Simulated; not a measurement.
# MoPdRuRh: the effect of functional

Crystal: MoPdRuRh.

```
Pd Rh Ru Mo
1.0
     2.77935    0.00000    0.00000
    -1.38968    2.40699    0.00000
     0.00000    0.00000    8.91732
Pd Rh Ru Mo
1 1 1 1
Direct
  0.00000 0.00000 0.12743
  0.33333 0.66667 0.86564
  0.33333 0.66667 0.38390
  0.00000 0.00000 0.62303
```

The cell comes from a database or a generator and needn't be the stable form of this composition.

Alike in all runs:

```yaml
Program: an electronic-structure code
Task: band structure
Potentials_or_basis: all-electron LAPW, scalar-relativistic
Basis_error_allowed: 0.002 eV/atom
k_mesh: 11 × 11 × 3
Occupations: fermi-dirac, width 0.05 eV
Spin: no spin polarisation
```

| functional | cutoff | pressure (GPa) | largest force (eV/Å) |
| --- | --- | --- | --- |
| PBEsol | 251 eV (chosen from the basis error) | -12.0 | 0.22 |
| LDA | 250 eV (chosen from the basis error) | -17.3 | 0.25 |
| r2SCAN | 251 eV (chosen from the basis error) | ? | ? |

Question: What does the run with functional r2SCAN give?

Answer: Pressure -7.8 GPa; largest force 0.31 eV/Å.

Wall time of the runs with 4 atoms in the input: PBEsol band structure, 1.7 min; LDA band structure, 1.8 min; r2SCAN band structure, 2.1 min. They ran on 2 threads of Arm Neoverse V1. Each time covers all that its run computed. The hosts were shared, and the program was a development build.
